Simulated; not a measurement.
# AgI: frozen-core PAW against all-electron methods

```xyz
4
Lattice="4.5800 -0.0458 -0.0458 -0.0458 4.5800 -0.0458 -0.0600 -0.0600 6.0000" Properties=species:S:1:pos:R:3 pbc="T T T"
Ag    0.0000    0.0000    0.0000
Ag    2.2671    2.2671   -0.0458
I     2.2720   -0.0409    1.7771
I    -0.0649    2.2480    4.1771
```

Atom numbers follow the list: Ag1, Ag2, I3, I4.

The cell comes from COD entry 1509387, which wasn't checked; take it as a given geometry. The listed cell was then made from it by scaling, straining or moving an atom.

No spin–orbit coupling, which matters for the heavy atoms here.

All numbers are computed: DFT, LDA, PAW with the program's default frozen-core files, scalar-relativistic; DFT, LDA, all-electron LAPW, scalar-relativistic.

For PAW: a Γ-centred 6×6×5 k mesh, Fermi–Dirac smearing of 0.02 eV, cutoff 420 eV, no spin polarisation; the PAW files were made with PBE, and the program remakes their frozen cores for this functional. LAPW targets a basis error of 1 meV/atom. The runs share mesh, smearing and spin set-up. Plane-wave (PAW) pressures include the program's estimate of the Pulay term.

Stress and pressure are positive in compression.

The change that made this cell: equal xy, yz and zx engineering shear strains of -2 %.

PAW results:

```json
{"quantity": "pressure (GPa)", "PAW": "-3.99"}
{"quantity": "stress xx (GPa)", "PAW": "-4.24"}
{"quantity": "stress zz (GPa)", "PAW": "-3.49"}
{"quantity": "stress yz (GPa)", "PAW": "0.39"}
{"quantity": "stress xz (GPa)", "PAW": "0.39"}
{"quantity": "force on Ag1, y (eV/Å)", "PAW": "0.046"}
{"quantity": "force on I3, z (eV/Å)", "PAW": "-0.672"}
{"quantity": "band gap (eV)", "PAW": "1.026"}
```

What does all-electron LAPW give for the same quantities?


```json
{"quantity": "pressure (GPa)", "LAPW": "-3.98"}
{"quantity": "stress xx (GPa)", "LAPW": "-4.23"}
{"quantity": "stress zz (GPa)", "LAPW": "-3.48"}
{"quantity": "stress yz (GPa)", "LAPW": "0.39"}
{"quantity": "stress xz (GPa)", "LAPW": "0.39"}
{"quantity": "force on Ag1, y (eV/Å)", "LAPW": "0.046"}
{"quantity": "force on I3, z (eV/Å)", "LAPW": "-0.671"}
{"quantity": "band gap (eV)", "LAPW": "1.026"}
```

Run times: of two timed runs behind this (inputs of 4 atoms), the shorter took 20 s of wall time and the longer 1.7 min, on one thread of Arm Neoverse V1. Launch command: `dft run input.yaml --threads 1 --pin off --max-ram 4096MiB --backend cpu --events-out ev --progress --plain --runs-dir out`. The hosts were shared, and the program was a development build.
